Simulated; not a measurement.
## Strain response of Rb2O

Computed with an electronic-structure code, DFT PBEsol, scalar-relativistic, plane waves, PAW. (420 eV cutoff, 6×6×4 k-mesh, Gaussian smearing of 0.02 eV, no spin polarisation)

Starting point, cell and atoms relaxed:

```xyz
6
Lattice="3.3463 3.3463 0.0000 -3.3463 3.3463 0.0000 0.0000 0.0000 6.6925" Properties=species:S:1:pos:R:3 pbc="T T T"
Rb   -1.6731    1.6731    5.0194
Rb    1.6731    1.6731    5.0194
Rb    1.6731    1.6731    1.6731
Rb   -1.6731    1.6731    1.6731
O     0.0000    0.0000    0.0000
O     0.0000    3.3463    3.3463
```

Deformation: shear that moves c along a by the strain times its height over the a-b plane, the cell held and the atoms relaxed, all within the symmetry that the strain leaves. Energies are extrapolated to zero smearing. Stress is positive in compression, on the Cartesian axes of the cell above. Gaps are Kohn–Sham gaps over the whole zone.

Strains computed: +1.5, +3.0, +4.5, +6.0, +9.0 %.

Task: At which strain does the energy stand 2.8 meV/atom over the relaxed crystal with σxx = 0.12, σyy = 0.12, σzz = -0.02, σyz = -0.29, σxz = -0.29, σxy = 0.09 GPa?

Result: +9.0 %. The gap there is 1.46 eV against 1.48 unstrained.

Time and hardware: 12 of the runs behind this (inputs of 6 atoms) took 8.2 to 48 s of wall time each (median 31 s), on one thread (processor not recorded). For example: PBEsol single point, 8.2 s; PBEsol relaxation (5 runs), 23 to 35 s each. Each time covers all that its run computed. The program was a development build.
